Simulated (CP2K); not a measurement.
Runs of CP2K 2026.2 on ZrO2. The structure is monoclinic, space group P2_1/c (No. 14). The conventional cell has a = 5.149 Å, b = 5.202 Å, c = 5.323 Å, α = 90.00°, β = 99.16°, γ = 90.00°. Zr (site symmetry 1) is surrounded by 7 O at 2.05 to 2.27 Å. Around O (site symmetry 1) lie 3 Zr at 2.05 to 2.16 Å. O (site symmetry 1) has 4 Zr at 2.15 to 2.27 Å as nearest neighbours. 

```tsv
level	cutoff of the non-local correlation (Ry)	gap on the mesh (eV)	pressure (GPa)	largest force (eV/Å)
PBEsol	-	(d)	1.5	0.16
LDA	-	(c)	(a)	0.15
OLYP	-	3.77	6.2	0.20
BLYP	-	3.68	13.5	0.18
vdW-DF-cx	300	(b)	2.7	0.18
```

Alike in all rows: task atomic charges; potentials or basis POTENTIAL_UZH Zr GTH-PBE-q12, O GTH-PBE-q6; DZVP-MOLOPT-PBE-GTH basis; no spin polarisation; cell as given; k mesh 4 × 4 × 4; smearing fermi-dirac 0.05 eV.

Q: Fill in the values left out.

A: (a) -2.0; (b) 3.63; (c) 3.53; (d) 3.58.

Caveats: the potentials were made for another functional, which shifts forces and pressure; the basis of atomic orbitals isn't converged, which shifts pressures, moduli and gaps.

A k mesh can miss the band edges, and the runs leave out spin-orbit coupling on Zr.

Runs at the PBE level aren't shown here.

Timing: 5 timed runs behind this (inputs of 12 atoms) needed 2.9 to 3.2 min of wall time each (median 3 min), on one thread of Arm Neoverse V2. Launch command: `OMP_NUM_THREADS=1 cp2k.psmp -i zro2_charges.inp -o zro2_charges.out`. The hosts were shared with other jobs.
